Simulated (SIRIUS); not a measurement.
**TaSe2: single point with PBEsol**

TaSe2:

```
Ta Se
1.0
     3.50985    0.00000    0.00000
    -1.75492    3.03962    0.00000
     0.00000    0.00000    6.59960
Ta Se
1 2
Direct
  0.00000 0.00000 0.00000
  0.33333 0.66667 0.24661
  0.66667 0.33333 0.75339
```

The cell is a database's computed one.

```
Program                                     : SIRIUS 7.12.0
Task                                        : single point
Functional                                  : PBEsol
Potentials or basis                         : PseudoDojo 0.4.1 PBEsol standard (scalar relativistic)
Cutoff                                      : 1177 eV
Density cutoff                              : 4707 eV
k mesh                                      : 9 × 9 × 4
Occupations                                 : fermi-dirac, width 0.05 eV
Spin                                        : no spin polarisation
Libxc names                                 : ["XC_GGA_X_PBE_SOL", "XC_GGA_C_PBE_SOL"]
Energy tol                                  : 1e-08 Ha
Density tol                                 : 1e-06
Mixer                                       : anderson
Mixing beta                                 : 0.7
Max scf                                     : 100
Radial cutoff for the potentials' integrals : 6.5 bohr
```

```
Pressure               : -2.5 GPa
Largest force          : 0.025 eV/Å
Band gap on the k mesh : none (metal or under the smearing width)
```

Forces in eV/Å, atoms in the order of the input:
```
Ta   0.000  0.000  0.000
Se   0.000  0.000  0.025
Se   0.000  0.000 -0.025
```

Stress tensor (GPa, compression positive):
```
-3.37  0.00  0.00
 0.00 -3.37  0.00
 0.00  0.00 -0.90
```

Wall time 2.4 min on 1 thread of Intel(R) Xeon(R) 6975P-C (Granite Rapids), on a shared host, peak memory 0.94 GiB.

Caveat: this functional lacks dispersion, which binds the layers, so the pressure and a relaxed spacing across them are unreliable. Spin-orbit coupling is left out, which matters for the levels of Ta.
